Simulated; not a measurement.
Relax this structure to zero stress and force, keeping its symmetry:

Space group Pnnm (No. 58). a = 5.428 Å, b = 6.183 Å, c = 2.969 Å, α = 90.00°, β = 90.00°, γ = 90.00°
```json
{"atom": "As", "site": "4g", "symmetry": "..m", "x": "0.1700", "y": "0.3666", "z": "0.0000"}
{"atom": "Ru", "site": "2a", "symmetry": "..2/m", "x": "0.0000", "y": "0.0000", "z": "0.0000"}
```

Level of theory: DFT PBE, scalar-relativistic, plane waves, PAW.

Plane waves to 420 eV, a k mesh through Γ of 8×6×12 on the computed 6-atom cell and Gaussian smearing (0.02 eV); no spin polarisation.

Q: What does it relax to?

A: The volume rises by 0.56 Å³/atom to 17.16 Å³/atom, and the energy falls by 9.4 meV/atom. Final structure:
```xyz
6
Lattice="5.4829 0.0000 0.0000 0.0000 6.2389 0.0000 0.0000 0.0000 3.0102" Properties=species:S:1:pos:R:3 pbc="T T T"
As    0.9374    2.2798    0.0000
As    4.5455    3.9592    0.0000
As    3.6788    0.8397    1.5051
As    1.8041    5.3992    1.5051
Ru    0.0000    0.0000    0.0000
Ru    2.7415    3.1195    1.5051
```

Course of the relaxation (steps run on the plane waves of an earlier cell, and the basis is chosen afresh near the end, so energy and pressure can step there; trial steps that raised the energy were taken back; energies are free energies):

| step | E − E_final (meV/atom) | largest force component (eV/Å) | P (GPa) | V (Å³/atom) |
| --- | --- | --- | --- | --- |
| 1 | 9.4 | 0.156 | 5.37 | 16.61 |
| 2 | 3.8 | 0.067 | -2.09 | 17.46 |
| 3 | 0.3 | 0.028 | -0.23 | 17.19 |
| 4 | 0.2 | 0.019 | 0.05 | 17.16 |
| 5 | 0.1 | 0.008 | 0.00 | 17.16 |
| 6 | 0.1 | 0.001 | 0.00 | 17.16 |
| 7 | 0.0 | 0.001 | 0.00 | 17.16 |

Timing: a run of the PBE cell relaxation behind this (6 atoms in its input) needed 2.3 min (wall time) on 2 threads of Arm Neoverse V2, with a peak memory of 0.81 GiB. The command was `dft run input.yaml --threads 2 --pin off --max-ram 5120MiB --backend cpu --events-out ev --progress --plain --runs-dir out`. The host was shared with other jobs. The program was a development build.
